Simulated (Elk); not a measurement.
BaO under changes of volume

One of the cells (20.797 Å³/atom); the others are scaled copies at fixed shape and fractional positions:

```
Ba O
1.0
     0.00000    2.75000    2.75000
     2.75000    0.00000    2.75000
     2.75000    2.75000    0.00000
Ba O
1 1
Direct
  0.00000 0.00000 0.00000
  0.50000 0.50000 0.50000
```

```yaml
Program: Elk 11.2.3 (patched build)
Functional: PBE
Potentials_or_basis: APW+lo converged
rgkmax: 10
k_mesh: 8 × 8 × 8
Occupations: fermi-dirac, width 0.05 eV
Spin: no spin polarisation
```

```csv
volume (Å³/atom),energy over the lowest point (meV/atom),gap on the mesh (eV)
19.549,52.87,1.73
19.965,32.68,1.82
20.381,?,?
20.797,7.73,1.97
21.213,1.98,2.04
21.629,0.00,2.10
22.045,1.53,2.16
```

What does the run at 20.381 Å³/atom give?

Energy over the lowest point 17.87 meV/atom; gap on the mesh 1.90 eV.

Worked out: A Birch-Murnaghan fit of order 3 (a polynomial in V^(-2/3)) to the other rows has its minimum at 21.65 Å³/atom with B0 = V·E''(V) = 69 GPa and B' = 4.6. It gives 17.82 meV/atom at 20.381 Å³/atom, against the run's 17.87. A straight line through the other rows of the gap, of slope 3.57 eV per unit of ln V (its deformation potential), gives 1.89 eV, against the run's 1.90.

Energies are extrapolated to zero smearing.

Caveats: spin-orbit coupling is left out, which moves the levels of the heavy elements.

A mesh can miss the band edges.

Cost: 7 timed runs behind this (PBE equation of state; inputs of 2 atoms) took 25 to 30 s of wall time each (median 28 s), on 4 threads of Arm Neoverse V1. Launch command: `OMP_NUM_THREADS=4 elk`. The hosts were shared, so the times are rough.
